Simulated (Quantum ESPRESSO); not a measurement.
# NbRh under changes of volume

One of the cells (15.383 Å³/atom); the others are scaled copies at fixed shape and fractional positions:

```
CELL_PARAMETERS angstrom
2.84200 0.00000 0.00000
0.00000 2.84200 0.00000
0.00000 0.00000 3.80900
ATOMIC_POSITIONS crystal
Rh 0.50000 0.50000 0.50000
Nb 0.00000 0.00000 0.00000
```

```yaml
Program: Quantum ESPRESSO 7.5
Functional: r2SCAN
Potentials_or_basis: SG15 PBE 1.2
Cutoff: 952 eV
Density_cutoff: 3810 eV
k_mesh: 6 × 6 × 5
Occupations: fermi-dirac, width 0.05 eV
Spin: no spin polarisation
```

| volume (Å³/atom) | energy over the lowest point (meV/atom) | pressure (GPa) |
| --- | --- | --- |
| 14.460 | ? | ? |
| 14.767 | 38.03 | 14.5 |
| 15.075 | 14.89 | 8.6 |
| 15.383 | 2.58 | 3.3 |
| 15.690 | 0.00 | -1.5 |
| 15.998 | 6.25 | -5.9 |
| 16.306 | 20.53 | -9.8 |

**Question.** What does the run at 14.460 Å³/atom give?

**Answer.** Energy over the lowest point 73.06 meV/atom; pressure 21.0 GPa.

Worked out: A Birch-Murnaghan fit of order 3 (a polynomial in V^(-2/3)) to the other rows has its minimum at 15.62 Å³/atom with B0 = V·E''(V) = 238 GPa and B' = 4.0 at fixed shape and positions, which overstates the stiffness. It gives 72.95 meV/atom at 14.460 Å³/atom, against the run's 73.06, and -dE/dV = 21.5 GPa, against 21.0.

Energies are extrapolated to zero smearing.

Caveats: all runs use coarse meshes; the potentials were made for another functional, which shifts forces and pressure.

Timing: 7 timed runs behind this (r2SCAN single point; inputs of 2 atoms) took 69 to 87 s of wall time each (median 75 s), on 2 MPI ranks of Arm Neoverse V2. Launch command: `OMP_NUM_THREADS=1 mpirun -n 2 pw.x -nk 2 -in pw.in > pw.out`. The hosts were shared with other jobs, which can slow a run.
